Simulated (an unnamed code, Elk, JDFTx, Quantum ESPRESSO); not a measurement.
CaO: 4 runs at one level of theory

```
CELL_PARAMETERS angstrom
0.00000 2.40356 2.40356
2.40356 0.00000 2.40356
2.40356 2.40356 0.00000
ATOMIC_POSITIONS crystal
Ca 0.00000 0.00000 0.00000
O 0.50000 0.50000 0.50000
```

The cell is a database's computed one, not the measured one.

Alike in all runs: task equation of state; functional PBEsol; k mesh 10 × 10 × 10; occupations fermi-dirac, width 0.05 eV; no spin polarisation; no spin-orbit coupling.

| program and potentials | plane-wave cutoff (eV) | notes | equilibrium volume (Å³/atom) | bulk modulus (GPa) |
| --- | --- | --- | --- | --- |
| Quantum ESPRESSO, PseudoDojo 0.4.1 SR PBEsol standard | 1143 | - | 13.51 | 115.6 |
| JDFTx, PseudoDojo-SR-PBEsol-0.4.1-standard | 1143 | - | 13.51 | 115.6 |
| unnamed code, all-electron LAPW, scalar-relativistic | - | - | ? | ? |
| Elk, all-electron APW+lo, large basis | - | - | 13.54 | 115.3 |

Estimate from the other rows what the run with the unnamed code, all-electron LAPW, scalar-relativistic gave.

Equilibrium volume 13.54 Å³/atom; bulk modulus 115.4 GPa. The other rows, which needn't bracket it: equilibrium volume 13.51 to 13.54; bulk modulus 115.3 to 115.6.

The unnamed code was a development build. Quantum ESPRESSO was version 7.5.
